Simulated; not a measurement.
Level of theory: DFT PBE, scalar-relativistic, plane waves, PAW. All cells share a 420 eV cutoff and Γ-centred k meshes spaced at most about 0.3 Å⁻¹ (2π included). No spin polarisation.

All energies are static (0 K, no zero-point motion).

Task: Order these relaxed structures of Be₃P₂ by energy, lowest first, with the energy over the lowest of them.
A.

Space group Cmcm (No. 63). a = 3.555 Å, b = 12.231 Å, c = 7.826 Å, α = 90.00°, β = 90.00°, γ = 90.00°
```
atom  site  symmetry       x       y       z
  Be    8f       m.. 0.0000  0.4110  0.5591
  Be    4c       m2m  0.0000  0.1077  0.2500
   P    4a     2/m.. 0.0000  0.0000  0.0000
   P    4c       m2m  0.5000  0.2062  0.2500
```

B.

Space group Ia-3 (No. 206). a = 10.193 Å, b = 10.193 Å, c = 10.193 Å, α = 90.00°, β = 90.00°, γ = 90.00°
| atom | site | symmetry | x | y | z |
| --- | --- | --- | --- | --- | --- |
| Be | 48e | 1 | 0.3759 | 0.6201 | 0.3712 |
| P | 24d | 2.. | 0.0000 | 0.2500 | 0.2556 |
| P | 8a | .-3. | 0.0000 | 0.5000 | 0.0000 |

Result: B (0 meV/atom), A (247 meV/atom). Counting P atoms around Be (those within 1.25 times the shortest such distance or 1.15 times the sum of covalent radii; a plus sign parts nearer from farther groups; a slash parts the counts of unlike sites): B has Be 4; A has Be 3/2+2. Origin: A, invented; B, reached from a Materials Project cell.

Weakly bound directions are ill-defined at this level, which has no dispersion term (Cmcm), and this can change margins and order among such cells. Cells relaxed within their symmetry can be saddle points. Some types were kept out of the candidates beforehand, so the set may lack a known form.
